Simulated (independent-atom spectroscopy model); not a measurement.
Photoelectron survey of CaH₄Se₂O₇

Material: CaH₄Se₂O₇, density 3.054 g/cm³ (from a DFT-relaxed cell). Simulated survey. Each area is atoms × Dirac-Hartree-Slater cross section × dipole angular factor (unpolarised light) × TPP-2M mean free path, with flat transmission and tabulated elemental binding energies, so there are no chemical shifts. The TPP-2M gap parameter is set to 0, which shortens the paths if the solid is an insulator. Listed are full shells bound by more than 14 eV, with kinetic energy above 150 eV and area above 1 % of the strongest (a doublet is listed only if both partners pass the cuts on binding and kinetic energy, and then whole if its stronger partner passes 1 %); Auger lines and the 2s levels of N, O and F are left out, and shallow levels are bands in real solids.

Input settings:

```yaml
task: "xps"
elements: ["Ca", "H", "Se", "O"]
counts: [1, 4, 2, 7]
density: 3.054   # g/cm^3
photon_energy: 1253.6   # eV
source_analyser_angle: 60   # deg
valence_electrons: 60
tpp_gap_parameter: 0.0   # eV
```

Conditions: photon energy 1253.6 eV, 60° between source and analyser.

Peaks as binding energy (eV) (assignment, relative intensity): 25.4 (Ca 3p, 3.6), 44.3 (Ca 3s, 2.3), 54.6 (Se 3d5/2, 20.4), 55.5 (Se 3d3/2, 14.0), 160.7 (Se 3p3/2, 35.9), 166.5 (Se 3p1/2, 18.4), 229.6 (Se 3s, 15.7), 346.2 (Ca 2p3/2, 19.2), 349.7 (Ca 2p1/2, 9.8), 438.4 (Ca 2s, 12.4), 532.0 (O 1s, 100.0).

No peak is listed for H: its lines are not excited, lie outside the range or fall under the cut.
